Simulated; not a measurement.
# TaNi3 (C2/m): notebook

The runs below take TaNi3 through single point, with PBEsol.

All numbers are computed with an electronic-structure code; they aren't measurements. Logs are shortened: lines on timing, memory, paths and dates and some standing lists are left out, and cuts for length are marked.

### Step 1. The structure

Symmetry: C2/m, No. 12, monoclinic system. Conventional cell: a = 5.094 Å, b = 7.409 Å, c = 3.532 Å, α = 90.00°, β = 133.80°, γ = 90.00°. Ta (site symmetry 2/m) has 12 Ni at 2.55 to 2.61 Å as nearest neighbours. Ni (site symmetry 2) is surrounded by 8 Ni at 2.55 to 2.61 Å and 4 Ta at 2.56 to 2.61 Å. Around Ni (site symmetry 2/m) lie 4 Ta at 2.55 Å and 8 Ni at 2.56 to 2.61 Å.

The cell comes from a database or a generator and needn't be the stable form of this composition.

### Step 2. Single point, PBEsol, collinear spin, ferromagnetic start, 12.03 Å³/atom

Contents of input.yaml:

```yaml
crystal:
  lattice:
    - [-0.0510229631, 2.5511481569, 3.7045443348]
    - [2.5463897099, -0.0509277942, 3.7045443348]
    - [2.4953667468, 2.5002203627, 0.0]
  atoms:
    - { symbol: Ta, position: [0.0, 0.0, 0.0] }
    - { symbol: Ni, position: [0.75, 0.75, 0.75], spin: 1.0 }
    - { symbol: Ni, position: [0.25, 0.25, 0.25], spin: 1.0 }
    - { symbol: Ni, position: [0.5, 0.5, 0.5], spin: 1.0 }
hamiltonian:
  xc: pbesol
  pseudopotentials: { kind: paw }
magnetization:
  spin_polarized: true
kpoints:
  mp_grid: { grid: [7, 7, 7] }
scf:
  occupations: { method: fermi_dirac, width: 0.05 }
output:
  forces: true
  stress: true
  eigenvalues: true
  write_density: true
  write_potential: true
  elf: true
  volumetric_format: npy
```

Potentials or basis: built-in PAW.

Started as:

```console
$ dft run input.yaml --threads 2 --pin off --max-ram 5632MiB --backend cpu --events-out ev --progress --plain --runs-dir out
```

The program printed:

```text
Warning: RAYON_NUM_THREADS=2 ignored (pool sized by the plan → 2); use --threads N
Engine: dft, x86_64-unknown-linux-gnu
Pseudopotentials: kind: paw
Pseudopotential: Ta, paw, valence charge 13, recommended cutoff 420 eV (normal), Ta.paw
Pseudopotential: Ni, paw, valence charge 18, recommended cutoff 420 eV (normal), Ni.paw
Functional definition: PBEsol
  exchange = pbesol_x
  correlation = pbesol_c
Crystal: 4 atoms, lattice volume = 48.112 Å³
Basis set: ecut = 420 eV, 959 PW (Γ), exchange–correlation on 64×64×48 points (8 copies of the dense FFT grid, shifted against one another)
Bands: 42, of which v1, the nominal top of the filled ones, is band 34 counted from 1 (33 counted from 0)
Symmetry: 4 space group operations
Space group: C2/m (ITA 12), of the structure as read, at distance tolerance 3.6e-5 Å
Magnetic group: BNS 12.58 (UNI 65), of the structure as read, at distance tolerance 3.6e-5 Å
k-points: 100 of 343
Non-local potential: Ta, projectors of the file, l = 0: 3, l = 1: 2, l = 2: 2, l = 3: 1
Non-local potential: Ni, projectors of the file, l = 0: 3, l = 1: 2, l = 2: 3, l = 3: 1
PAW form: soft (Blöchl's): semilocal exchange-correlation on the pseudo side does not see the compensation charge
PAW frozen core: Ta, regenerated for the run's functional, and the local potential with it (the file was generated under x = pbe(κ = 0.804, μ = 0.2195149727645171), c = pbe(β = 0.06672455060314922))
PAW frozen core: Ni, regenerated for the run's functional, and the local potential with it (the file was generated under x = pbe(κ = 0.804, μ = 0.2195149727645171), c = pbe(β = 0.06672455060314922))
PAW one-centre angular grid: Ta, 590 points (default); XC on 64 Gauss nodes
PAW one-centre angular grid: Ni, 590 points (default); XC on 64 Gauss nodes
Initial density: superposition of atomic densities (chi_scale 0.1, normalization cell)
Starting moments: Σ|m| = 3 μB on 3 of 4 sites
Initial wavefunctions: pseudopotential atomic-orbital guess
Functional: x = pbesol(κ = 0.804, μ = 0.12345679012345678), c = pbesol(β = 0.046)
SCF iter   1: F=—  HF=-27221.027097 eV  |F-HF|=—  |Δ(HF+E_count)|=         —  Δρ=1.49e-1 (↑1.49e-1 ↓6.45e-2)  dr2=2.91e0  dr2_m=4.69e0  M=0.211 μB ∫|m|=0.435 μB  β_m=0.30  ethr=3.10e-3  ⟨swp⟩=5.7  Hψ=26966  notcnv=0  defer=13
Mixer restart at iter 1: flushing history
preconditioner: auto → Kerker (q_TF=auto, 2.883 Å⁻¹)  [metal: Δε(μ)=0.002 eV  Ē_g=11.428 eV  σ=0.050 eV  W_gap=0.01  n_scr=14 (ndim 8)  ℏωp=34.3 eV  f_vac=0.000  D(μ)=2.57/eV (n_scr^D=30)]
spin=Collinear: Kerker preconditioning applied to the charge; magnetization (m = ρ↑ − ρ↓) channel mixes plain (no charge-response kernel on spin).
SCF iter   2: F=—  HF=-27219.819687 eV  |F-HF|=—  |Δ(HF+E_count)|=    1.21e0  Δρ=9.60e-2 (↑6.73e-2 ↓9.60e-2)  dr2=1.27e0  dr2_m=2.77e0  M=0.093 μB ∫|m|=0.264 μB  β_m=0.49  ethr=3.10e-3  ⟨swp⟩=2.0  Hψ=13939  notcnv=0  defer=444
SCF iter   3: F=—  HF=-27221.779848 eV  |F-HF|=—  |Δ(HF+E_count)|=    1.96e0  Δρ=5.61e-2 (↑3.78e-2 ↓5.61e-2)  dr2=7.49e-1  dr2_m=8.96e-1  M=0.032 μB ∫|m|=0.164 μB  β_m=0.74  ethr=1.89e-3  ⟨swp⟩=3.0  Hψ=13766  notcnv=0  defer=449
SCF iter   4: F=—  HF=-27223.124362 eV  |F-HF|=—  |Δ(HF+E_count)|=    1.34e0  Δρ=2.68e-2 (↑2.57e-2 ↓2.68e-2)  dr2=1.13e0  dr2_m=2.60e-4  M=-0.005 μB ∫|m|=0.027 μB  β_m=0.72  ethr=1.12e-3  ⟨swp⟩=3.0  Hψ=14597  notcnv=0  defer=463
SCF iter   5: F=—  HF=-27222.967251 eV  |F-HF|=—  |Δ(HF+E_count)|=   1.57e-1  Δρ=9.83e-3 (↑9.83e-3 ↓8.09e-3)  dr2=8.30e-2  dr2_m=2.60e-3  M=0.000 μB ∫|m|=0.019 μB  β_m=0.61  ethr=1.12e-3  ⟨swp⟩=2.4  Hψ=12729  notcnv=0  defer=459
SCF iter   6: F=—  HF=-27222.957997 eV  |F-HF|=—  |Δ(HF+E_count)|=   9.25e-3  Δρ=5.97e-3 (↑5.97e-3 ↓3.72e-3)  dr2=2.13e-2  dr2_m=7.51e-4  M=-0.000 μB ∫|m|=0.013 μB  β_m=0.80  ethr=1.24e-4  ⟨swp⟩=2.4  Hψ=13713  notcnv=0  defer=444
SCF iter   7: F=—  HF=-27222.963130 eV  |F-HF|=—  |Δ(HF+E_count)|=   5.13e-3  Δρ=2.70e-3 (↑6.93e-4 ↓2.70e-3)  dr2=3.06e-3  dr2_m=6.12e-4  M=-0.002 μB ∫|m|=0.003 μB  β_m=0.80  ethr=3.17e-5  ⟨swp⟩=2.0  Hψ=12100  notcnv=0  defer=444
SCF iter   8: F=—  HF=-27222.964227 eV  |F-HF|=—  |Δ(HF+E_count)|=   1.10e-3  Δρ=5.34e-4 (↑5.34e-4 ↓2.06e-4)  dr2=1.94e-4  dr2_m=2.14e-5  M=-0.001 μB ∫|m|=0.001 μB  β_m=0.90  ethr=4.57e-6  ⟨swp⟩=2.0  Hψ=12913  notcnv=0  defer=444
SCF iter   9: F=—  HF=-27222.964213 eV  |F-HF|=—  |Δ(HF+E_count)|=   1.43e-5  Δρ=1.08e-4 (↑1.05e-4 ↓1.08e-4)  dr2=1.68e-5  dr2_m=1.42e-7  M=-0.000 μB ∫|m|=0.000 μB  β_m=0.87  ethr=2.89e-7  ⟨swp⟩=2.2  Hψ=11352  notcnv=0  defer=444
SCF iter  10: F=—  HF=-27222.964211 eV  |F-HF|=—  |Δ(HF+E_count)|=   1.68e-6  Δρ=4.69e-5 (↑4.42e-5 ↓4.69e-5)  dr2=2.87e-6  dr2_m=2.30e-9  M=-0.000 μB ∫|m|=0.000 μB  β_m=0.93  ethr=2.50e-8  ⟨swp⟩=2.0  Hψ=10808  notcnv=0  defer=444
SCF iter  11: F=—  HF=-27222.964211 eV  |F-HF|=—  |Δ(HF+E_count)|=   4.56e-7  Δρ=3.60e-5 (↑3.54e-5 ↓3.60e-5)  dr2=1.85e-6  dr2_m=4.28e-10  M=-0.000 μB ∫|m|=0.000 μB  β_m=0.88  ethr=4.29e-9  ⟨swp⟩=1.0  Hψ=8401  notcnv=0  defer=444
SCF iter  12: F=—  HF=-27222.964211 eV  |F-HF|=—  |Δ(HF+E_count)|=   1.82e-7  Δρ=2.93e-6 (↑2.34e-6 ↓2.93e-6)  dr2=1.66e-8  dr2_m=6.04e-11  M=-0.000 μB ∫|m|=0.000 μB  β_m=0.90  ethr=2.76e-9  ⟨swp⟩=2.0  Hψ=10554  notcnv=0  defer=444
SCF iter  13: F=-27222.964211 eV  HF=-27222.964211 eV  |F-HF|=2.65e-8  |Δ(HF+E_count)|=   2.33e-9  Δρ=4.47e-6 (↑4.47e-6 ↓4.32e-6)  dr2=2.75e-8  dr2_m=2.88e-12  M=-0.000 μB ∫|m|=0.000 μB  ethr=2.48e-11  ⟨swp⟩=11.8  Hψ=56789  notcnv=0
SCF 1 converged in 13 iterations: F = -27222.964211 eV  dr2 = 2.75e-8
WARN: the starting moments were not kept: the SCF closed with an absolute magnetisation of 2.6e-6 μB, where they sum to 3 μB in size (3 sites). That is at most 0.1 of that sum. Measured as dr2_m measures the in/out step, that magnetisation stands 2.5e-12 eV from none, at or under the dr2_threshold of 1.0e-7 eV: it is no larger than a step whose dr2_m would equal this threshold. The system may hold no moment; this SCF shows only that its start led to no more than that. To try another start: raise the starting moments (crystal.atoms[].spin, magnetization.per_species, magnetization.initial_magnetization, or on a non-collinear deck that types none of these the spinor_matrix: blocks that start its atoms; where the total moment is fixed, keep their sum and leave initial_magnetization as it is; typed ones take the place of any that the run laid by itself, positive ones on a crystal's lanthanoids without a Hubbard term where scf.initial_density.shell_occupations: [] is typed) or, if the notice of its spin-set hold's release reads "site moments contracting" or "site moments show no strong build", lengthen the hold (scf.mixing.spin_hold: { on: { confirm: 4 } }). Each may lead to a state that holds a moment. A second SCF, from the converged charge density, with the starting moments and any scf.initial_density.shell_occupations laid on it anew, would have followed, and was not run: the deck does not ask for one (magnetization.retry_lost_moments is false, the default). To let it run, set magnetization.retry_lost_moments: true and run the deck again, where that key's refused combinations let it; where memory then withholds it, that run's warning says so.
SCF converged after 13 iterations
Magnetization: -0.0000 μB (33.5000 up, 33.5000 down)
Absolute magnetization: 0.0000 μB (∫|ρ↑−ρ↓|, with the PAW one-centre terms)
Spin contamination: 0.0000 ħ² per cell (⟨S²⟩ above its minimum at these occupations)
Per-site moments (μB) at R_I (Å): [(-5.678135977475833e-7, 1.0505958114813185), (5.276879899300858e-7, 1.0505958114813185), (5.276879901337385e-7, 1.0505958114813185), (2.6966980932429024e-9, 1.0505958114813185)]
Free energy (F): -27222.964211 eV
Harris-Foulkes:  -27222.964211 eV  (|F-HF|=2.65e-8)
Internal energy: -27222.953351 eV  (E = F + TS)
E sigma→0 (E₀):  -27222.958781 eV
Entropy (-TS):   -0.010860 eV (-2.715 meV/atom)
Fermi energy:    19.629302 eV
--- Per-component energies (eV) ---
  E_band       = -884.700895
  E_kinetic    = 1219.204645
  E_local      = -11325.008079  (includes V_loc(G=0)·N_el)
  E_nonlocal   = 1922.544307
  E_hartree    = 4758.160177
  E_xc         = -473.035108
  E_vxc        = -535.256421  (∫ρ·V_xc dr)
  E_paw        = -13055.391871  (= ΣΔE_a)
  E_vpaw       = -1682.522354  (= ΣTr[D̂ρ^β])
  E_aug_tail   = 0.001593  (compensation charges beyond the density's cutoff)
  E_ewald      = -10270.234529
  E_core_change = 0.805513  (= ΣΔE_core)
  E_smearing   = -0.010860  (= −TS)
  E_closure    = 0.000000  (closes the sum)
  Σ components = -27222.964211   (vs F -27222.964211, Δ=0.00e0)
--- Forces (eV/Å), atoms counted from 1 ---
  atom   1  Ta     0.00000000     0.00000000     0.00000000
  atom   2  Ni     0.00000000    -0.00000000    -0.03519495
  atom   3  Ni    -0.00000000     0.00000000     0.03519495
  atom   4  Ni     0.00000000     0.00000000    -0.00000000
  max |Σ_I F_I| component: 6.94e-18 eV/Å
--- Stress (GPa, compression-positive) ---
       -2.440302       2.517997       0.000000
        2.517997      -2.892970       0.000000
        0.000000       0.000000      -1.922807
  P = ⅓ Tr σ = -2.4187 GPa (-24.187 kbar)
--- Band table (eV; the first three rows and the last of 200) ---
  k-point 0 ↑: bands = ["-83.4317", "-83.4121", "-83.4062", "-48.3955", "-44.0821", "-44.0630", "-44.0270", "-43.9996", "-43.9725", "-43.9698", "-43.8891", "-43.8848", "-43.7520", "-14.9273", "-14.9118", "-14.9034", "10.3072", "14.5859", "15.1633", "15.3999", "16.1413", "16.6422", "16.8414", "16.8926", "16.9682", "17.3464", "17.5396", "17.7564", "18.1139", "18.3554", "18.7186", "19.3021", "20.7002", "20.8011", "20.8176", "21.1302", "21.6912", "23.4407", "27.0353", "27.7517", "28.0451", "29.8474"]
  k-point 1 ↑: bands = ["-83.4305", "-83.4125", "-83.4070", "-48.3955", "-44.0826", "-44.0660", "-44.0244", "-43.9973", "-43.9679", "-43.9666", "-43.8936", "-43.8891", "-43.7525", "-14.9276", "-14.9251", "-14.9119", "10.6868", "14.7849", "15.2999", "15.5286", "16.1810", "16.4221", "16.4525", "17.1077", "17.1172", "17.3797", "17.6257", "17.6845", "18.2311", "18.3721", "18.6534", "19.1575", "19.5983", "20.5010", "20.9315", "20.9611", "22.5758", "22.9228", "26.4635", "27.9680", "27.9898", "28.6153"]
  k-point 2 ↑: bands = ["-83.4273", "-83.4134", "-83.4093", "-48.3955", "-44.0834", "-44.0715", "-44.0172", "-43.9941", "-43.9575", "-43.9553", "-43.9067", "-43.9009", "-43.7534", "-14.9744", "-14.9274", "-14.9123", "11.7439", "15.2820", "15.4720", "15.8969", "16.1127", "16.2545", "16.3284", "17.0895", "17.1427", "17.3307", "17.6841", "17.7633", "18.0597", "18.2784", "18.3755", "18.6681", "18.9138", "19.8819", "20.7507", "21.2798", "21.7721", "23.1806", "24.7840", "27.1743", "28.5125", "29.5132"]
  k-point 99 ↓: bands = ["-83.4218", "-83.4155", "-83.4126", "-48.3944", "-44.0938", "-44.0678", "-44.0071", "-43.9933", "-43.9701", "-43.9693", "-43.8971", "-43.8881", "-43.7551", "-14.9896", "-14.9650", "-14.9118", "14.4025", "14.5030", "14.8293", "16.0396", "16.3714", "16.5542", "16.7233", "17.1319", "17.2476", "17.4854", "17.5227", "17.6174", "17.8275", "17.9879", "18.5099", "18.6047", "18.9378", "19.0348", "20.5530", "21.2011", "21.5532", "22.1400", "22.7162", "25.5093", "29.1246", "30.0232"]
```

It took 7.4 s on 2 threads of AMD EPYC 9R45 (Zen 5), shared host; peak memory 0.69 GiB.

Results:

```yaml
Free_energy: -27222.9642 eV
Pressure: -2.4 GPa
Largest_force: 0.035 eV/Å
Band_gap_on_the_k_mesh: none (metal or under the smearing width)
Net_moment: 0.00 μB per cell
Absolute_moment: 0.00 μB per cell
```

Caveat: the PAW data sets come from PBE, with cores solved anew for the run's functional, which leaves a small shift of forces and pressure; the starting moments weren't kept.

### Step 3. Single point, PBEsol, collinear spin, ferromagnetic start, 12.03 Å³/atom

Changes to input.yaml since step 2:

```diff
@@ -2,5 +2,5 @@
   lattice:
-    - [-0.0510229631, 2.5511481569, 3.7045443348]
-    - [2.5463897099, -0.0509277942, 3.7045443348]
-    - [2.4953667468, 2.5002203627, 0.0]
+    - [-0.0255114816, 2.5511481569, 3.7045443348]
+    - [2.5463897099, -0.0254638971, 3.7045443348]
+    - [2.5208782283, 2.5256842598, 0.0]
   atoms:
@@ -23,5 +23 @@
   eigenvalues: true
-  write_density: true
-  write_potential: true
-  elf: true
-  volumetric_format: npy
```

Potentials or basis: built-in PAW.

Started as:

```console
$ dft run input.yaml --threads 2 --pin off --max-ram 5632MiB --backend cpu --events-out ev --progress --plain --runs-dir out
```

Wall time 6 s (2 threads of AMD EPYC 9R45 (Zen 5), shared host); peak memory 0.68 GiB.

Results (log left out):

- Free energy: -27222.9753 eV
- Pressure: -2.6 GPa
- Largest force: 0.018 eV/Å
- Band gap on the k mesh: none (metal or under the smearing width)
- Net moment: 0.00 μB per cell
- Absolute moment: 0.00 μB per cell

Caveat: the PAW data sets come from PBE, with cores solved anew for the run's functional, which leaves a small shift of forces and pressure; the starting moments weren't kept.
